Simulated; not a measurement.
The system is TiRu.

```
Ru Ti
1.0
     3.06700    0.00000    0.00000
     0.00000    3.06700    0.00000
     0.00000    0.00000    3.06700
Ru Ti
1 1
Direct
  0.00000 0.00000 0.00000
  0.50000 0.50000 0.50000
```

| Property | Result |
| --- | --- |
| Program | unnamed code |
| Task | relaxation of cell and atoms |
| Functional | PBE |
| Potentials or basis | built-in PAW |
| Cutoff | 420 eV (not typed: the program's choice for these potentials) |
| k mesh | 9 × 9 × 9 |
| Occupations | fermi-dirac, width 0.05 eV |
| Spin | no spin polarisation |

At the start: volume 14.42 Å³/atom.

Problem. How do energy, volume and symmetry change on relaxing?

Solution. It ends after 5 steps and the volume is 14.64 Å³/atom (+1.5 %); space group Pm-3m (No. 221, to 0.05 Å).

Step by step:
```
step  energy change (eV)  largest force (eV/Å)  volume (Å³)
   1              0.0000                0.0000        28.85
   2             -0.0012                0.0000        29.62
   3             -0.0040                0.0000        29.28
   4             -0.0040                0.0000        29.27
   5             -0.0042                0.0000        29.27
```

Final structure:
```cif
data_structure
_symmetry_space_group_name_H-M 'P 1'
_symmetry_Int_Tables_number 1
_cell_length_a 3.0819
_cell_length_b 3.0819
_cell_length_c 3.0819
_cell_angle_alpha 90.000
_cell_angle_beta 90.000
_cell_angle_gamma 90.000
_cell_volume 29.27
loop_
_atom_site_label
_atom_site_type_symbol
_atom_site_fract_x
_atom_site_fract_y
_atom_site_fract_z
_atom_site_occupancy
Ru1 Ru 0.00000 0.00000 0.00000 1
Ti1 Ti 0.50000 0.50000 0.50000 1
```

Caveat: the plane-wave basis is chosen anew once the cell has moved, so the energies of steps on either side of that aren't comparable.

Timing: the PBE cell relaxation behind this (2 atoms in its input) needed 9.2 s on 2 threads of Intel Xeon at 2.5 GHz (Skylake/Cascade Lake), with a peak memory of 0.35 GiB. Command: `dft run input.yaml --threads 2 --pin off --max-ram 5632MiB --backend cpu --events-out ev --progress --plain --runs-dir out`. The host was shared with other jobs. The program was a development build.
